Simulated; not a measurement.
A relaxation computed with an electronic-structure code, from input to last step.

```yaml
crystal:
  lattice:
    - [2.856174416, 1.6490130679, 4.9137408516]
    - [-2.856174416, 1.6490130679, 4.9137408516]
    - [0.0, -3.2980261359, 4.9137408516]
  atoms:
    - { symbol: In, position: [0.0, 0.0, 0.0] }
    - { symbol: In, position: [0.5, 0.5, 0.5] }
    - { symbol: F, position: [0.844222741, 0.655777259, 0.25] }
    - { symbol: F, position: [0.25, 0.844222741, 0.655777259] }
    - { symbol: F, position: [0.655777259, 0.25, 0.844222741] }
    - { symbol: F, position: [0.155777259, 0.344222741, 0.75] }
    - { symbol: F, position: [0.75, 0.155777259, 0.344222741] }
    - { symbol: F, position: [0.344222741, 0.75, 0.155777259] }
basis:
  ecutwfc: 420
kpoints:
  mp_grid: { grid: [6, 6, 6] }
hamiltonian:
  xc: pbe
scf:
  occupations: { method: gaussian, width: 0.02 }
output:
  forces: true
  stress: true
  eigenvalues: true
relax:
  adjacent_minimum: "off"
  f_tol: 0.01
  max_steps: 30
  cell: { stress_tol: 0.1, fix: [volume] }
```

```bash
dft run input.yaml --threads 2 --pin off --max-ram 5120MiB --backend cpu --events-out ev --progress --plain --runs-dir out
```

These are results of an electronic-structure code, DFT PBE, scalar-relativistic, plane waves, PAW, not measurements.

The volume is held at 1.06 times that of the relaxed cell.

Of 4 frames 3 are shown, positions in Å and forces in eV/Å; the SCF threshold varies from step to step. Steps run on the plane waves of an earlier cell, with a Pulay correction in the pressure. The basis is chosen afresh for the last frame, the zero of the energies, and at times for earlier ones too; energy and pressure step there, also at an unchanged geometry.

```xyz
8
Lattice="2.8562 1.6490 4.9137 -2.8562 1.6490 4.9137 0.0000 -3.2980 4.9137" Properties=species:S:1:pos:R:3:forces:R:3 pbc="T T T" step=1 free_energy_over_end_meV_per_atom=3.62 pressure_GPa=-2.87
In    0.0000    0.0000    0.0000    0.0000    0.0000    0.0000
In    0.0000    0.0000    7.3706    0.0000    0.0000    0.0000
F     0.5382    1.6490    8.5990   -0.1161    0.0000    0.0000
F    -1.6972   -0.3584    8.5990    0.0580   -0.1005    0.0000
F     1.1590   -1.2906    8.5990    0.0580    0.1005    0.0000
F    -0.5382   -1.6490    6.1422    0.1161    0.0000    0.0000
F     1.6972    0.3584    6.1422   -0.0580    0.1005    0.0000
F    -1.1590    1.2906    6.1422   -0.0580   -0.1005    0.0000
8
Lattice="2.8615 1.6521 4.8956 -2.8615 1.6521 4.8956 0.0000 -3.3041 4.8956" Properties=species:S:1:pos:R:3:forces:R:3 pbc="T T T" step=2 free_energy_over_end_meV_per_atom=1.35 pressure_GPa=-2.04
In    0.0000    0.0000    0.0000    0.0000    0.0000    0.0000
In    0.0000    0.0000    7.3434    0.0000    0.0000    0.0000
F     0.5065    1.6521    8.5673   -0.0665    0.0000    0.0000
F    -1.6840   -0.3874    8.5673    0.0332   -0.0576    0.0000
F     1.1775   -1.2647    8.5673    0.0332    0.0576    0.0000
F    -0.5065   -1.6521    6.1195    0.0665    0.0000    0.0000
F     1.6840    0.3874    6.1195   -0.0332    0.0576    0.0000
F    -1.1775    1.2647    6.1195   -0.0332   -0.0576    0.0000
8
Lattice="2.8704 1.6572 4.8652 -2.8704 1.6572 4.8652 0.0000 -3.3144 4.8652" Properties=species:S:1:pos:R:3:forces:R:3 pbc="T T T" step=4 free_energy_over_end_meV_per_atom=0.00 pressure_GPa=-0.94
In    0.0000    0.0000    0.0000    0.0000    0.0000    0.0000
In    0.0000    0.0000    7.2978    0.0000    0.0000    0.0000
F     0.4633    1.6572    8.5140   -0.0091    0.0000    0.0000
F    -1.6669   -0.4274    8.5140    0.0046   -0.0079    0.0000
F     1.2035   -1.2299    8.5140    0.0046    0.0079    0.0000
F    -0.4633   -1.6572    6.0815    0.0091    0.0000    0.0000
F     1.6669    0.4274    6.0815   -0.0046    0.0079    0.0000
F    -1.2035    1.2299    6.0815   -0.0046   -0.0079    0.0000
```

It took 23 s on 2 threads of Arm Neoverse V1, on a shared host, peak memory 0.49 GiB.